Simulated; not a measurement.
The system is TiAu.

```
Au Ti
1.0
     3.25400    0.00000    0.00000
     0.00000    3.25400    0.00000
     0.00000    0.00000    3.25400
Au Ti
1 1
Direct
  0.00000 0.00000 0.00000
  0.50000 0.50000 0.50000
```

Measurements of this composition are mostly on another form, of space group No. 51.

Base run:

| Item | Value |
| --- | --- |
| Program | unnamed code |
| Functional | PBEsol |
| Potentials or basis | built-in PAW |
| Cutoff | 420 eV |
| Density cutoff | 1680 eV |
| k mesh | 8 × 8 × 8 |
| Occupations | fermi-dirac, width 0.05 eV |
| Spin | no spin polarisation |

Its results: band gap on the k mesh none (metal or under the smearing width); pressure -5.0 GPa.

**Question.** The run is repeated on the same cell with these changes: spin from no spin polarisation to spin-orbit coupling, no magnetisation; potential files from those of the base run to others of the same set. What comes out?

**Answer.** Band gap on the k mesh none (metal or under the smearing width); pressure -5.8 GPa.

Caveats: the PAW data sets come from PBE, with cores solved anew for the run's functional, which leaves a small shift of forces and pressure.

Not every run made on this cell is shown here.

Wall-clock times with 2 atoms in the input: PBEsol band structure, 1.7 s; PBEsol band structure with spin-orbit coupling, 8 s. They ran on 2 threads of Intel Xeon Platinum 8488C (Sapphire Rapids). This isn't a like-for-like benchmark. The hosts were shared with other jobs. The program was a development build.
